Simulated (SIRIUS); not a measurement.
# CaSi2 (R-3m) in SIRIUS: convergence with k mesh, part 2 of 2

SIRIUS 7.12.0. Earlier steps stand in the parts before.

## Step 8: With k mesh 10 × 10 × 10

sirius.json

```json
{
  "control": {
    "processing_unit": "cpu",
    "std_evp_solver_name": "lapack",
    "gen_evp_solver_name": "lapack",
    "verbosity": 2,
    "print_forces": true,
    "ortho_rf": true,
    "use_second_variation": true,
    "rmt_max": 3.0,
    "num_bands_to_print": 24,
    "save_wf": true
  },
  "parameters": {
    "electronic_structure_method": "full_potential_lapwlo",
    "xc_functionals": ["XC_GGA_X_PBE", "XC_GGA_C_PBE"],
    "core_relativity": "dirac",
    "valence_relativity": "iora",
    "num_fv_states": 25,
    "smearing": "fermi_dirac",
    "smearing_width": 0.0018374661,
    "pw_cutoff": 20,
    "gk_cutoff": 3.48,
    "lmax_apw": 10,
    "lmax_rho": 8,
    "lmax_pot": 8,
    "num_mag_dims": 0,
    "auto_rmt": 0,
    "ngridk": [10, 10, 10],
    "shiftk": [0, 0, 0],
    "num_dft_iter": 80,
    "energy_tol": 1e-07,
    "density_tol": 1e-05,
    "use_symmetry": true
  },
  "settings": {"tol_ne": 1e-10},
  "iterative_solver": {"type": "exact"},
  "mixer": {"type": "anderson", "beta": 0.5, "max_history": 8},
  "unit_cell": {
    "lattice_vectors": [
      [3.626631485, 2.0938366641, 9.9749444637],
      [-3.626631485, 2.0938366641, 9.9749444637],
      [0.0, -4.1876733282, 9.9749444637]
    ],
    "atom_types": ["Ca", "Si"],
    "atom_files": {"Ca": "Ca.json", "Si": "Si.json"},
    "atoms": {"Ca": [[0.0, 0.0, 0.0]], "Si": [[0.19683955, 0.19683955, 0.19683955], [0.80316045, 0.80316045, 0.80316045]]}
  }
}
```

Ca.json

```json
{
  "name": "calcium",
  "symbol": "Ca",
  "number": 20,
  "mass": 40.078,
  "rmin": 1e-06,
  "rmt": 2.34,
  "nrmt": 800,
  "rinf": 19.35,
  "core": "1s2s2p",
  "valence": [
    {"basis": [{"enu": 0.01, "dme": 0, "n": 0, "auto": 0}, {"enu": 0.01, "dme": 1, "n": 0, "auto": 0}]},
    {"l": 0, "n": 1, "basis": [{"enu": 0.11, "dme": 0, "n": 0, "auto": 0}]},
    {"l": 1, "n": 2, "basis": [{"enu": 0.11, "dme": 0, "n": 0, "auto": 0}]},
    {"l": 2, "n": 3, "basis": [{"enu": 0.11, "dme": 0, "n": 0, "auto": 0}]},
    {"l": 3, "n": 4, "basis": [{"enu": 0.11, "dme": 0, "n": 0, "auto": 0}]}
  ],
  "lo": [
    {"l": 0, "basis": [{"enu": 0.11, "dme": 0, "n": 0, "auto": 0}, {"enu": 0.11, "dme": 1, "n": 0, "auto": 0}]},
    {
      "l": 0,
      "basis": [{"enu": -1.4675, "dme": 0, "n": 3, "auto": 1}, {"enu": -1.4675, "dme": 1, "n": 3, "auto": 1}]
    },
    {
      "l": 0,
      "basis": [{"enu": -1.4675, "dme": 1, "n": 3, "auto": 1}, {"enu": 0.11, "dme": 0, "n": 0, "auto": 0}]
    },
    {"l": 0, "basis": [{"enu": 0.11, "dme": 0, "n": 0, "auto": 0}, {"enu": 3.0321, "dme": 0, "n": 0, "auto": 0}]},
    {"l": 1, "basis": [{"enu": 0.11, "dme": 0, "n": 0, "auto": 0}, {"enu": 0.11, "dme": 1, "n": 0, "auto": 0}]},
    {
      "l": 1,
      "basis": [{"enu": -0.7768, "dme": 0, "n": 3, "auto": 1}, {"enu": -0.7768, "dme": 1, "n": 3, "auto": 1}]
    },
    {
      "l": 1,
      "basis": [{"enu": -0.7768, "dme": 1, "n": 3, "auto": 1}, {"enu": 0.11, "dme": 0, "n": 0, "auto": 0}]
    },
    {"l": 1, "basis": [{"enu": 0.11, "dme": 0, "n": 0, "auto": 0}, {"enu": 3.4704, "dme": 0, "n": 0, "auto": 0}]},
    {"l": 2, "basis": [{"enu": 0.11, "dme": 0, "n": 0, "auto": 0}, {"enu": 0.11, "dme": 1, "n": 0, "auto": 0}]},
    {"l": 2, "basis": [{"enu": 0.11, "dme": 1, "n": 0, "auto": 0}, {"enu": 0.11, "dme": 2, "n": 0, "auto": 0}]},
    {"l": 2, "basis": [{"enu": 0.11, "dme": 0, "n": 0, "auto": 0}, {"enu": 2.959, "dme": 0, "n": 0, "auto": 0}]},
    {"l": 3, "basis": [{"enu": 0.11, "dme": 0, "n": 0, "auto": 0}, {"enu": 0.11, "dme": 1, "n": 0, "auto": 0}]}
  ],
  "free_atom": [... radial grid and density of the free atom, the start of the SCF ...]
}
```

Si.json

```json
{
  "name": "silicon",
  "symbol": "Si",
  "number": 14,
  "mass": 28.0855,
  "rmin": 1e-06,
  "rmt": 2.24,
  "nrmt": 800,
  "rinf": 17.42,
  "core": "1s",
  "valence": [
    {"basis": [{"enu": 0.01, "dme": 0, "n": 0, "auto": 0}, {"enu": 0.01, "dme": 1, "n": 0, "auto": 0}]},
    {"l": 0, "n": 1, "basis": [{"enu": 0.0367, "dme": 0, "n": 0, "auto": 0}]},
    {"l": 1, "n": 2, "basis": [{"enu": 0.11, "dme": 0, "n": 0, "auto": 0}]},
    {"l": 2, "n": 3, "basis": [{"enu": 0.11, "dme": 0, "n": 0, "auto": 0}]},
    {"l": 3, "n": 4, "basis": [{"enu": 0.11, "dme": 0, "n": 0, "auto": 0}]}
  ],
  "lo": [
    {
      "l": 0,
      "basis": [{"enu": 0.0367, "dme": 0, "n": 0, "auto": 0}, {"enu": 0.0367, "dme": 1, "n": 0, "auto": 0}]
    },
    {
      "l": 0,
      "basis": [{"enu": -4.8307, "dme": 0, "n": 2, "auto": 1}, {"enu": -4.8307, "dme": 1, "n": 2, "auto": 1}]
    },
    {
      "l": 0,
      "basis": [{"enu": -4.8307, "dme": 1, "n": 2, "auto": 1}, {"enu": 0.0367, "dme": 0, "n": 0, "auto": 0}]
    },
    {
      "l": 0,
      "basis": [{"enu": 0.0367, "dme": 0, "n": 0, "auto": 0}, {"enu": 3.2255, "dme": 0, "n": 0, "auto": 0}]
    },
    {"l": 1, "basis": [{"enu": 0.11, "dme": 0, "n": 0, "auto": 0}, {"enu": 0.11, "dme": 1, "n": 0, "auto": 0}]},
    {
      "l": 1,
      "basis": [{"enu": -3.2498, "dme": 0, "n": 2, "auto": 1}, {"enu": -3.2498, "dme": 1, "n": 2, "auto": 1}]
    },
    {
      "l": 1,
      "basis": [{"enu": -3.2498, "dme": 1, "n": 2, "auto": 1}, {"enu": 0.11, "dme": 0, "n": 0, "auto": 0}]
    },
    {"l": 1, "basis": [{"enu": 0.11, "dme": 0, "n": 0, "auto": 0}, {"enu": 3.7771, "dme": 0, "n": 0, "auto": 0}]},
    {"l": 2, "basis": [{"enu": 0.11, "dme": 0, "n": 0, "auto": 0}, {"enu": 0.11, "dme": 1, "n": 0, "auto": 0}]},
    {"l": 2, "basis": [{"enu": 0.11, "dme": 1, "n": 0, "auto": 0}, {"enu": 0.11, "dme": 2, "n": 0, "auto": 0}]},
    {"l": 2, "basis": [{"enu": 0.11, "dme": 0, "n": 0, "auto": 0}, {"enu": 3.2191, "dme": 0, "n": 0, "auto": 0}]},
    {"l": 3, "basis": [{"enu": 0.11, "dme": 0, "n": 0, "auto": 0}, {"enu": 0.11, "dme": 1, "n": 0, "auto": 0}]}
  ],
  "free_atom": [... radial grid and density of the free atom, the start of the SCF ...]
}
```

sirius_start.json

```json
{
  "control": {
    "processing_unit": "cpu",
    "std_evp_solver_name": "lapack",
    "gen_evp_solver_name": "lapack",
    "verbosity": 1,
    "print_forces": false,
    "ortho_rf": true,
    "use_second_variation": true,
    "rmt_max": 3.0,
    "num_bands_to_print": 24,
    "save_wf": false
  },
  "parameters": {
    "electronic_structure_method": "full_potential_lapwlo",
    "xc_functionals": ["XC_LDA_X", "XC_LDA_C_PW"],
    "core_relativity": "dirac",
    "valence_relativity": "iora",
    "num_fv_states": 25,
    "smearing": "fermi_dirac",
    "smearing_width": 0.0055123983,
    "pw_cutoff": 20,
    "gk_cutoff": 2.79,
    "lmax_apw": 10,
    "lmax_rho": 8,
    "lmax_pot": 8,
    "num_mag_dims": 0,
    "auto_rmt": 0,
    "ngridk": [4, 4, 4],
    "shiftk": [0, 0, 0],
    "num_dft_iter": 30,
    "energy_tol": 0.01,
    "density_tol": 0.05,
    "use_symmetry": true
  },
  "settings": {"tol_ne": 1e-10},
  "iterative_solver": {"type": "exact"},
  "mixer": {"type": "anderson", "beta": 0.5, "max_history": 8},
  "unit_cell": {
    "lattice_vectors": [
      [3.626631485, 2.0938366641, 9.9749444637],
      [-3.626631485, 2.0938366641, 9.9749444637],
      [0.0, -4.1876733282, 9.9749444637]
    ],
    "atom_types": ["Ca", "Si"],
    "atom_files": {"Ca": "Ca.json", "Si": "Si.json"},
    "atoms": {"Ca": [[0.0, 0.0, 0.0]], "Si": [[0.19683955, 0.19683955, 0.19683955], [0.80316045, 0.80316045, 0.80316045]]}
  }
}
```

Potentials or basis: all-electron FP-LAPW, apw+lo standard.

Command:

```bash
> OMP_NUM_THREADS=1 sirius.scf --input=sirius_start.json --output=start.json
> OMP_NUM_THREADS=1 sirius.scf --input=sirius.json --output=output.json --task=1
```

The log of the run:

```text
[info] SIRIUS version : 7.12.0
[info] number of MPI ranks           : 1
[info] MPI grid                      : 1 1
[info] maximum number of OMP threads : 1
[fft] FFT context for density and potential
[fft] =====================================
[fft]   plane wave cutoff                     : 20
[fft]   grid size                             : 72 72 72   total : 373248
[fft]   grid limits                           : -35 36   -35 36   -35 36
[fft]   number of G-vectors within the cutoff : 61335
[fft]   number of G-shells                    : 5625
[fft] FFT context for coarse grid
[fft] =====================================
[fft]   plane wave cutoff                     : 6.96
[fft]   grid size                             : 27 27 27   total : 19683
[fft]   grid limits                           : -13 13   -13 13   -13 13
[fft]   number of G-vectors within the cutoff : 2549
[fft]   number of G-shells                    : 278
[unit cell] lattice vectors
[unit cell]   a1 :       3.6266314850      2.0938366641      9.9749444637
[unit cell]   a2 :      -3.6266314850      2.0938366641      9.9749444637
[unit cell]   a3 :       0.0000000000     -4.1876733282      9.9749444637
[unit cell] reciprocal lattice vectors
[unit cell]   b1 :       0.8662563777      0.5001333529      0.2099655903
[unit cell]   b2 :      -0.8662563777      0.5001333529      0.2099655903
[unit cell]   b3 :       0.0000000000     -1.0002667058      0.2099655903
[unit cell] unit cell volume :       454.47287182 [a.u.^3]
[unit cell] 1/sqrt(omega)    :         0.04690790
[... 483 lines left out ...]
[find] valence_eval_sum               :     -62.01614939
[find] core_eval_sum                  :    -651.01772941
[find] kinetic energy                 :    1267.15656508
[find] enuc                           :   -1510.01585765
[find] <rho|V^{XC}>                   :    -100.76406245
[find] <rho|E^{XC}>                   :     -77.93994592
[find] <mag|B^{XC}>                   :       0.00000000
[find] <rho|V^{H}>                    :   -1879.42638118
[find] smearing (-TS)                 :      -0.00025953
[find] SCF correction                 :       0.00000774
[find] Total energy                   :   -1260.51242134 (Ha),   -2521.02484268 (Ry)
[find] Free energy (E-TS)             :   -1260.51268087 (Ha),   -2521.02536173 (Ry)
[find] band gap (eV)                  :       0.00000000
[find] Efermi                         :       0.20552906
[find] iteration : 7, RMS (target) : 1.3685e-06 (1.0000e-05) , energy difference (target) : -1.2824e-08 (1.0000e-07)
[find] converged after 8 SCF iterations!
[find] Charges and magnetic moments
[find] --------------------------------------------------------------------------------
[find] atom      charge    core leakage
[find] --------------------------------------------------------------------------------
[find]    0   18.125884    3.532835e-08
[find]    1   12.342124    0.000000e+00
[find]    2   12.342124    0.000000e+00
[find] total core leakage    : 3.53283521e-08
[find] interstitial charge   : 5.189867
[find] total charge          : 47.999999
[find] Energy
[find] --------------------------------------------------------------------------------
[find] valence_eval_sum               :     -62.01614939
[find] core_eval_sum                  :    -651.01772941
[find] kinetic energy                 :    1267.15656508
[find] enuc                           :   -1510.01585765
[find] <rho|V^{XC}>                   :    -100.76406245
[find] <rho|E^{XC}>                   :     -77.93994592
[find] <mag|B^{XC}>                   :       0.00000000
[find] <rho|V^{H}>                    :   -1879.42638118
[find] smearing (-TS)                 :      -0.00025953
[find] SCF correction                 :       0.00000774
[find] Total energy                   :   -1260.51242134 (Ha),   -2521.02484268 (Ry)
[find] Free energy (E-TS)             :   -1260.51268087 (Ha),   -2521.02536173 (Ry)
[find] band gap (eV)                  :       0.00000000
[find] Efermi                         :       0.20552906
[ground_state]
[ground_state] ==== total Forces in Ha/bohr =====
[ground_state] atom:    0, force:       0.0000000      0.0000000      0.0000000
[ground_state] atom:    1, force:      -0.0000000     -0.0000000      0.0021981
[ground_state] atom:    2, force:       0.0000000      0.0000000     -0.0021981
[ground_state] ==== contribution from density =====
[ground_state] atom:    0, force:       0.0000000      0.0000000      0.0000000
[ground_state] atom:    1, force:       0.0000000     -0.0000000     -0.0276555
[ground_state] atom:    2, force:       0.0000000      0.0000000      0.0276555
[ground_state] ==== contribution from Hartree potential =====
[ground_state] atom:    0, force:       0.0000000      0.0000000      0.0000000
[ground_state] atom:    1, force:      -0.0000000      0.0000000      0.1103464
[ground_state] atom:    2, force:       0.0000000     -0.0000000     -0.1103464
[ground_state] ==== contribution from IBS =====
[ground_state] atom:    0, force:       0.0000000      0.0000000      0.0000000
[ground_state] atom:    1, force:       0.0000000     -0.0000000     -0.0804929
[ground_state] atom:    2, force:       0.0000000      0.0000000      0.0804929
```

Run time: 4.2 min. Hardware: 1 thread of AMD EPYC (Zen 3), shared host; peak memory 0.97 GiB.

Results:

```
Free energy                                       : -34300.2974 eV
Largest force                                     : 0.113 eV/Å
Band gap on the k mesh                            : none (metal or under the smearing width)
All electrons inside the program's atomic spheres : Ca 18.13; Si 12.34 (radii Ca 2.34, Si 2.24 bohr)
```

## Step 9: Summary

| k mesh | energy less the tightest run, at zero smearing (meV/atom) | largest force (eV/Å) | gap on the mesh (eV) | SCF cycles | CPU time (s) | peak memory (GiB) |
| --- | --- | --- | --- | --- | --- | --- |
| 1 × 1 × 1 | 2034.34 | 0.626 | 2.820 | 8 | 65 | 0.49 |
| 2 × 2 × 2 | 396.80 | 0.345 | 0.000 | 12 | 90 | 0.51 |
| 4 × 4 × 4 | 42.33 | 0.107 | 0.000 | 8 | 87 | 0.54 |
| 5 × 5 × 5 | 18.57 | 0.046 | 0.000 | 8 | 98 | 0.57 |
| 6 × 6 × 6 | 7.86 | 0.051 | 0.000 | 8 | 110 | 0.62 |
| 8 × 8 × 8 | 0.50 | 0.105 | 0.000 | 8 | 170 | 0.76 |
| 10 × 10 × 10 | 0.00 | 0.113 | 0.000 | 8 | 250 | 0.97 |

Against the tightest run, the energy stays within 1 meV/atom from 8 × 8 × 8 on; the gap on the mesh stays within 0.01 eV from 2 × 2 × 2 on. Not settled before the last step: the largest force (to 0.005 eV/Å). Meshes of other sizes hit other points, so gaps and Fermi surfaces needn't settle smoothly. The tightest run that finished is the yardstick and may itself not be fully converged.
